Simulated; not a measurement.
The system is CsBr.

```
CELL_PARAMETERS angstrom
4.32562 0.00000 0.00000
0.00000 4.32562 0.00000
0.00000 0.00000 4.32562
ATOMIC_POSITIONS crystal
Cs 0.00000 0.00000 0.00000
Br 0.50000 0.50000 0.50000
```

The cell comes from a database or a generator and needn't be the stable form of this composition.

```yaml
Program: an electronic-structure code
Task: relaxation of cell and atoms
Functional: RPBE
Potentials_or_basis: all-electron LAPW, scalar-relativistic
Basis_error_allowed: 0.001 eV/atom
k_mesh: 6 × 6 × 6
Occupations: fermi-dirac, width 0.05 eV
Spin: no spin polarisation
```

At the start: volume 40.47 Å³/atom.

Q: Where does the relaxation end?

A: Over 5 steps the energy falls by 42.5 meV/atom and the volume is 47.73 Å³/atom (+17.9 %); space group Pm-3m (No. 221, to 0.05 Å).

Step by step:
| step | energy change (eV) | largest force (eV/Å) | volume (Å³) |
| --- | --- | --- | --- |
| 1 | 0.0000 | 0.0000 | 80.94 |
| 2 | -0.0490 | 0.0000 | 85.65 |
| 3 | -0.0829 | 0.0000 | 93.24 |
| 4 | -0.0850 | 0.0000 | 95.46 |
| 5 | -0.0850 | 0.0000 | 95.46 |

Final structure:
```
Cs Br
1.0
     4.57022    0.00000    0.00000
     0.00000    4.57022    0.00000
     0.00000    0.00000    4.57022
Cs Br
1 1
Direct
  0.00000 0.00000 0.00000
  0.50000 0.50000 0.50000
```

Caveat: the volume moved by over 15 %.

Time and hardware: the RPBE cell relaxation behind this (2 atoms in its input) took 13 s of wall time on one thread of Arm Neoverse V2, with a peak memory of 0.25 GiB. Command: `dft run input.yaml --threads 1 --pin off --max-ram 3072MiB --backend cpu --events-out ev --progress --plain --runs-dir out`. The host was shared, and the program was a development build.
